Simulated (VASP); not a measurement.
# W8S15 (a cell with a defect) in VASP: a series of runs, part 2 of 2

VASP 6.6.1.

## (3) Single point, PBEsol, collinear spin, ferromagnetic start

Contents of INCAR:

```
PREC = Accurate ; ENCUT = 350
EDIFF = 1E-5 ; ISMEAR = 0
SIGMA = 0.03 ; LREAL = Auto
LASPH = True ; NELM = 120
ALGO = Normal ; ISIF = 2
LWAVE = False ; LCHARG = False
ISPIN = 2 ; MAGMOM = 0 0 0 0 1 1 1 0 0 0 0 0 0 0 0 0 0 0 0 0 0 0 0
LORBIT = 11 ; LMAXMIX = 4
GGA = PS ; NBANDS = 122
NELECT = 203.0 ; ISYM = 0
KPAR = 4
```

Contents of KPOINTS:

```
Automatic mesh
0
Gamma
  3 3 2
```

Contents of POSCAR:

```
W8S15                                   
1.0
    6.3064000000      0.0000000000      0.0000000000
   -3.1532000000      5.4615026064      0.0000000000
    0.0000000000      0.0000000000     12.3230000000
  W               S             
     8    15
Direct
     0.1658915479404185    0.3329142294068497    0.2501673716656141
     0.1632905188394831    0.8314537808029491    0.2505477360184241
     0.6667537404982316    0.3351897470361300    0.2506463408431440
     0.6671305531384129    0.8318245467260758    0.2506274989989548
     0.3329190373170652    0.1657553484555188    0.7515429065886876
     0.3331869797724594    0.6687572997296664    0.7515870576458396
     0.8307327623396757    0.1656347363152204    0.7516125761164321
     0.8323082977764743    0.6668559660993343    0.7508434462889227
     0.1657632981175212    0.8334911565075918    0.6234490506398375
     0.6654770392340266    0.3330407900764021    0.6236363250656728
     0.6655692786176666    0.8335389009968778    0.6234891175400554
     0.3328063623407955    0.1657043596978165    0.1235221425384370
     0.3330621029448252    0.6669965122627124    0.1234960091803891
     0.8316365550537976    0.1660212301000560    0.1236134399841247
     0.8322245107962026    0.6661223923953459    0.1230343577819980
     0.1657361202885041    0.3336228310378676    0.8743823034863669
     0.1666171298373816    0.8340361910979474    0.8780009633686688
     0.6649706439498787    0.3322393452921747    0.8778320031836909
     0.6652114448867131    0.8340545391034857    0.8779794329307964
     0.3323180223767516    0.1656405052871318    0.3773523708337730
     0.3327252218446770    0.6666132481314357    0.3773691364172266
     0.8322111121052309    0.1662454178040865    0.3774643102890941
     0.8325247199837940    0.6662299256373163    0.3785491025938527
```

Potentials or basis: VASP PAW PBE potentials, release 64 (W_sv, S).

Run with:

```console
$ cat potpaw_PBE.64/W_sv/POTCAR potpaw_PBE.64/S/POTCAR > POTCAR
$ mpirun -np 4 vasp_std > vasp.out
```

Wall time 8 min (4 MPI ranks of Intel Xeon Platinum 8259CL at 2.50GHz (Skylake/Cascade Lake), shared host); peak memory 0.66 GiB.

The run converged. Its results:

```
Free energy                                           : -186.8115 eV
Largest force                                         : 0.598 eV/Å
Band gap on the k mesh                                : none (metal or under the smearing width)
Net moment                                            : 0.33 μB per cell
Site moments                                          : W +0.00, -0.00, +0.08, +0.09; S +0.00, -0.00 μB
Valence electrons inside the program's atomic spheres : W 12.10, 12.11, 12.04, 12.09; S 3.71, 3.72
```

Forces on the atoms (eV/Å):
```
W   -0.003 -0.001  0.058
W    0.195  0.119  0.031
W    0.008 -0.215  0.034
W   -0.203  0.106  0.036
W   -0.530  0.273 -0.035
W    0.013 -0.585 -0.022
W    0.510  0.289 -0.053
W    0.004  0.017 -0.397
S   -0.128 -0.071  0.129
S    0.005  0.150  0.110
S    0.122 -0.075  0.126
S   -0.013  0.002 -0.095
S   -0.006 -0.008 -0.090
S    0.014  0.000 -0.102
S    0.008  0.000 -0.060
S    0.005  0.002  0.182
S    0.190  0.106 -0.036
S    0.006 -0.208 -0.015
S   -0.195  0.098 -0.028
S   -0.007  0.016  0.077
S    0.001 -0.013  0.071
S    0.008  0.000  0.060
S   -0.006 -0.003  0.019
```

Levels at points of the mesh, in eV from the Fermi level:
Spin up:
| k point | band 98 | band 99 | band 100 | band 101 | band 102 | band 103 | band 104 | band 105 |
| --- | --- | --- | --- | --- | --- | --- | --- | --- |
| (0.00, 0.00, 0.00) | -2.06 | -2.06 | -1.08 | -0.85 | 0.28 | 0.29 | 1.11 | 1.11 |
| (0.00, 0.00, 0.50) | -2.06 | -1.61 | -1.07 | -0.94 | 0.28 | 0.28 | 1.11 | 1.11 |
Spin down:
```tsv
k point	band 97	band 98	band 99	band 100	band 101	band 102	band 103	band 104	band 105	band 106
(0.00, 0.00, 0.00)	-2.11	-2.03	-2.03	-1.02	-0.83	0.36	0.36	1.11	1.11	1.13
(0.00, 0.00, 0.50)	-2.03	-2.03	-1.60	-1.03	-0.89	0.35	0.36	1.11	1.11	1.13
```

Caveat: the k mesh is coarse (spacing up to 0.38 Å⁻¹), so the values aren't converged; the cell is charged against a uniform background, so pressure and absolute levels hang on convention; the PAW data sets were made with another functional, which shifts forces and pressure a little.

## (4) Single point, LDA, collinear spin, ferromagnetic start

Edit INCAR of step 3 so:

```diff
@@ -7,4 +7,4 @@
 ISPIN = 2 ; MAGMOM = 0 0 0 0 1 1 1 0 0 0 0 0 0 0 0 0 0 0 0 0 0 0 0
-LORBIT = 11 ; LMAXMIX = 4
-GGA = PS ; NBANDS = 122
+LORBIT = 11 ; NUPDOWN = 3
+LMAXMIX = 4 ; NBANDS = 122
 NELECT = 203.0 ; ISYM = 0
```

KPOINTS is that of step 3.

POSCAR is that of step 3.

Potentials or basis: VASP PAW LDA potentials, release 64 (W_sv, S).

Run with:

```console
$ cat potpaw_LDA.64/W_sv/POTCAR potpaw_LDA.64/S/POTCAR > POTCAR
$ mpirun -np 4 vasp_std > vasp.out
```

OUTCAR:

```text
PREC = Accurate
   ENCUT = 350
   EDIFF = 1E-5
   ISMEAR = 0
   LREAL = Auto
   LASPH = True
   NELM = 120
   ISIF = 2
   ISPIN = 2
   LORBIT = 11
   NUPDOWN = 3
   NELECT = 203.0
   ISYM = 0

 ion  position               nearest neighbor table
   1  0.166  0.333  0.250-  14 2.40  12 2.40  13 2.40  20 2.40  21 2.40  22 2.40   3 3.15   2 3.15
                             4 3.15   4 3.15   2 3.15   3 3.15
   2  0.163  0.831  0.251-  15 2.40  23 2.40  20 2.40  21 2.40  12 2.40  13 2.40   4 3.13   3 3.13
                             1 3.15   1 3.15   3 3.18   4 3.18
   3  0.667  0.335  0.251-  15 2.40  23 2.40  20 2.40  22 2.40  14 2.40  12 2.40   2 3.13   4 3.13
                             1 3.15   1 3.15   4 3.18   2 3.18
   4  0.667  0.832  0.251-  15 2.40  23 2.40  21 2.40  22 2.40  14 2.40  13 2.40   2 3.13   3 3.13
                             1 3.15   1 3.15   3 3.18   2 3.18
   5  0.333  0.166  0.752-  16 2.37  17 2.39  18 2.39  10 2.40   9 2.41   6 3.14   7 3.14   8 3.15
                             8 3.15   7 3.17   6 3.17
   6  0.333  0.669  0.752-  16 2.37  17 2.39  19 2.39   9 2.41  11 2.41   5 3.14   7 3.14   8 3.15
                             8 3.15   7 3.17   5 3.17
   7  0.831  0.166  0.752-  16 2.37  19 2.39  18 2.39  11 2.40  10 2.41   6 3.14   5 3.14   8 3.15
                             8 3.16   5 3.17   6 3.17
   8  0.832  0.667  0.751-  11 2.40  10 2.40   9 2.40  19 2.41  18 2.41  17 2.41   7 3.15   5 3.15
                             6 3.15   6 3.15   5 3.15   7 3.16
   9  0.166  0.833  0.623-   8 2.40   6 2.41   5 2.41
  10  0.665  0.333  0.624-   8 2.40   5 2.40   7 2.41
  11  0.666  0.834  0.623-   8 2.40   7 2.40   6 2.41
  12  0.333  0.166  0.124-   1 2.40   3 2.40   2 2.40
  13  0.333  0.667  0.123-   1 2.40   4 2.40   2 2.40
  14  0.832  0.166  0.124-   1 2.40   3 2.40   4 2.40
  15  0.832  0.666  0.123-   4 2.40   2 2.40   3 2.40
  16  0.166  0.334  0.874-   7 2.37   5 2.37   6 2.37
  17  0.167  0.834  0.878-   5 2.39   6 2.39   8 2.41
  18  0.665  0.332  0.878-   5 2.39   7 2.39   8 2.41
  19  0.665  0.834  0.878-   7 2.39   6 2.39   8 2.41
  20  0.332  0.166  0.377-   2 2.40   3 2.40   1 2.40
  21  0.333  0.667  0.377-   4 2.40   2 2.40   1 2.40
  22  0.832  0.166  0.377-   3 2.40   4 2.40   1 2.40
  23  0.833  0.666  0.379-   2 2.40   4 2.40   3 2.40

IMPORTANT INFORMATION: All symmetrisations will be switched off!
NOSYMM: (Re-)initialisation of all symmetry stuff for point group C_1.

----------------------------------------------------------------------------------------

                                     Primitive cell

  volume of cell :     424.4339

  direct lattice vectors                    reciprocal lattice vectors
     6.306400000  0.000000000  0.000000000     0.158569073  0.091549897  0.000000000
    -3.153200000  5.461502606  0.000000000     0.000000000  0.183099794  0.000000000
     0.000000000  0.000000000 12.323000000     0.000000000  0.000000000  0.081149071

  length of vectors
     6.306400000  6.306400000 12.323000000     0.183099794  0.183099794  0.081149071

  position of ions in fractional coordinates (direct lattice)
     0.165891548  0.332914229  0.250167372
     0.163290519  0.831453781  0.250547736
     0.666753740  0.335189747  0.250646341
     0.667130553  0.831824547  0.250627499
     0.332919037  0.165755348  0.751542907
     0.333186980  0.668757300  0.751587058
[... 15 lines left out ...]
     0.832211112  0.166245418  0.377464310
     0.832524720  0.666229926  0.378549103

  ion indices of the primitive-cell ions
   primitive index   ion index
                 1           1
                 2           2
                 3           3
                 4           4
                 5           5
                 6           6
[... 91 lines left out ...]
   IALGO  =     38    algorithm
   IMIX   =      4    mixing-type and parameters
     AMIX     =   0.40;   BMIX     =  1.00
     AMIX_MAG =   1.60;   BMIX_MAG =  1.00
  volume/ion in A,a.u.               =      18.45       124.53
  Fermi-wavevector in a.u.,A,eV,Ry     =   1.280276  2.419370 22.301386  1.639106
  Thomas-Fermi vector in A             =   2.412713
   LORBIT       =     11    0 simple, 1 ext, 2 COOP (PROOUT), +10 PAW based schemes
   GGA     = CA    functional components
   LHFCALC =     F    Hartree Fock is set to
   AEXX    =    0.0000 exact exchange contribution
   IVDW    =     0    specifies the selected vdW correction
   LEPSILON=     F    determine dielectric tensor
   LRPA    =     F    only Hartree local field effects (RPA)
 spin polarized calculation
 Gauss-broadening in eV      SIGMA  =   0.03
  energy-cutoff  :      350.00
  volume of cell :      424.43
 maximum number of plane-waves:      6374
 NGX is ok and might be reduce to    40
   NGX = 19   NGY = 19   NGZ = 37

 number of electron     203.0000012 magnetization       3.0000000

 Free energy of the ion-electron system (eV)
  ---------------------------------------------------
  ext. energy  EPLUGINS =         0.00000000
  ---------------------------------------------------
  free energy    TOTEN  =      -193.00053374 eV

  energy without entropy =     -192.99473762  energy(sigma->0) =     -192.99763568

 E-fermi :   6.6075     XC(G=0): -11.0599

 val. band max:        7.9392919155   @ k =  -0.3333   0.3333   0.5000
 cond. band min:       6.6307424718   @ k =   0.3333   0.3333   0.0000
 fundamental gap:     -1.3085494437
 Fermi energy:         7.9472616976

 spin component 1

 k-point     1 :       0.0000    0.0000    0.0000
  band No.  band energies     occupation
      1     -67.4074      1.00000
      2     -67.3908      1.00000
      3     -67.3908      1.00000
      4     -67.3524      1.00000
      5     -67.0132      1.00000
      6     -66.7904      1.00000
[... 1149 lines left out ...]
    112       8.9113      0.00000
    113       8.9548      0.00000
 Fermi energy:         6.6074748819

 spin component 2

 k-point     1 :       0.0000    0.0000    0.0000
  band No.  band energies     occupation
      1     -67.3868      1.00000
      2     -67.3707      1.00000
      3     -67.3706      1.00000
      4     -67.3109      1.00000
      5     -66.9981      1.00000
      6     -66.5770      1.00000
[... 1149 lines left out ...]
    112       8.9537      0.00000
    113       8.9917      0.00000
 [bands above 113 left out]

------------------------ aborting loop because EDIFF is reached ----------------------------------------

  FORCE on cell =-STRESS in cart. coord.  units (eV):
  Direction    XX          YY          ZZ          XY          YZ          ZX
  --------------------------------------------------------------------------------------
  -------------------------------------------------------------------------------------
  Total        0.5059773      0.5581521      4.9949889      0.0002934      0.0049582     -0.0047626
  in kB        1.9099917      2.1069442     18.8553676      0.0011077      0.0187164     -0.0179783
  external PRESSURE =       7.6241011 kB  Pullay stress =       0.0000000 kB

 VOLUME and BASIS-vectors are now :
 -----------------------------------------------------------------------------
  energy-cutoff  :      350.00
  volume of cell :      424.43
      direct lattice vectors                 reciprocal lattice vectors
     6.306400000  0.000000000  0.000000000     0.158569073  0.091549897  0.000000000
    -3.153200000  5.461502606  0.000000000     0.000000000  0.183099794  0.000000000
     0.000000000  0.000000000 12.323000000     0.000000000  0.000000000  0.081149071

 POSITION                                       TOTAL-FORCE (eV/Angst)
 -----------------------------------------------------------------------------------
     -0.00357      1.81821      3.08281        -0.007472     -0.004420     -0.006982
     -1.59196      4.54099      3.08750        -0.035343     -0.018311     -0.014285
      3.14790      1.83064      3.08871         0.004863      0.052996     -0.012643
      1.58428      4.54301      3.08848         0.034492     -0.021265     -0.009982
      1.57686      0.90527      9.26126        -0.001750     -0.002405      0.076894
     -0.00752      3.65242      9.26181         0.008912     -0.001501      0.077318
[... 15 lines left out ...]
      4.72405      0.90795      4.65149        -0.015335     -0.013737     -0.195624
      3.14948      3.63862      4.66486        -0.006233     -0.004018     -0.178160
 -----------------------------------------------------------------------------------
    total drift:                                0.001362      0.002079     -0.011493

  FREE ENERGIE OF THE ION-ELECTRON SYSTEM (eV)
  ---------------------------------------------------
  free  energy   TOTEN  =      -193.0005337384 eV

  energy  without entropy=     -192.9947376219  energy(sigma->0) =     -192.99763568

 total charge

# of ion       s       p       d       tot
------------------------------------------
    1        2.324   6.332   3.471  12.127
    2        2.327   6.333   3.466  12.126
    3        2.327   6.333   3.465  12.126
    4        2.327   6.333   3.465  12.126
    5        2.317   6.295   3.468  12.080
    6        2.317   6.295   3.468  12.079
[... 15 lines left out ...]
   22        1.359   2.364   0.000   3.723
   23        1.360   2.361   0.000   3.720
--------------------------------------------------
tot         38.926  86.032  27.718 152.676

 magnetization (x)

# of ion       s       p       d       tot
------------------------------------------
    1        0.002   0.001   0.091   0.094
    2        0.003   0.001   0.043   0.047
    3        0.003   0.001   0.043   0.047
    4        0.003   0.001   0.043   0.047
    5        0.012   0.021   0.474   0.507
    6        0.012   0.021   0.476   0.509
[... 15 lines left out ...]
   22        0.001   0.005   0.000   0.006
   23        0.002   0.003   0.000   0.005
--------------------------------------------------
tot          0.067   0.319   1.677   2.062
```

Run time: 7 min. Hardware: 4 MPI ranks of Intel Xeon Platinum 8259CL at 2.50GHz (Skylake/Cascade Lake), shared host; peak memory 0.53 GiB.

Results:

| Property | Result |
| --- | --- |
| Free energy | -193.0005 eV |
| Largest force | 0.197 eV/Å |
| Net moment | 3.00 μB per cell |
| Site moments | W +0.09, +0.05, +0.51, +0.03; S +0.04, +0.01, +0.02, +0.03 μB |
| Valence electrons inside the program's atomic spheres | W 12.13, 12.08, 12.10; S 3.72, 3.73 |

Forces in eV/Å, atoms in the order of the input:
```
W   -0.007 -0.004 -0.007
W   -0.035 -0.018 -0.014
W    0.005  0.053 -0.013
W    0.034 -0.021 -0.010
W   -0.002 -0.002  0.077
W    0.009 -0.002  0.077
W   -0.014  0.009  0.063
W    0.004 -0.001  0.025
S   -0.001  0.000  0.189
S    0.003  0.003  0.179
S   -0.002 -0.004  0.185
S   -0.003 -0.003  0.179
S   -0.007  0.003  0.184
S    0.005 -0.006  0.172
S    0.008  0.000  0.177
S    0.005 -0.001 -0.186
S    0.014  0.007 -0.188
S    0.005 -0.013 -0.174
S   -0.018  0.000 -0.181
S    0.017  0.002 -0.179
S    0.001  0.015 -0.184
S   -0.015 -0.014 -0.196
S   -0.006 -0.004 -0.178
```

Caveat: the k mesh is coarse (spacing up to 0.38 Å⁻¹), so the values aren't converged; the cell is charged against a uniform background, so pressure and absolute levels hang on convention; the total moment is fixed, so each spin has its own Fermi level. The run has no spin-orbit coupling, so splittings on W are missing.

## (5) Overview

| task | level | potentials or basis | fixed moment (μB) | cell | moment (μB) | largest force (eV/Å) |
| --- | --- | --- | --- | --- | --- | --- |
| relaxation of the atoms | PBEsol | VASP PAW PBE potentials, release 64 (W_sv, S) | 3 | atoms relaxed from: atoms moved at random, drawn with an rms of 0.05 Å | 3.00 | 0.02 |
| single point | PBEsol | VASP PAW PBE potentials, release 64 (W_sv, S) | - | as given | 0.33 | 0.60 |
| single point | LDA | VASP PAW LDA potentials, release 64 (W_sv, S) | 3 | as given | 3.00 | 0.20 |

Alike in all rows: spin collinear, ferromagnetic start; k mesh 3 × 3 × 2; cutoff (eV) 350; smearing gaussian 0.03 eV; the mesh is coarse, so values aren't converged.

Caveats: all runs use coarse meshes; the cell is charged against a uniform background, so pressure and absolute levels hang on convention; the PAW data sets were made with another functional, which shifts forces and pressure a little (some runs); the total moment is fixed, so each spin has its own Fermi level (some runs).

Absolute energies hang on the potentials; compare differences alone.
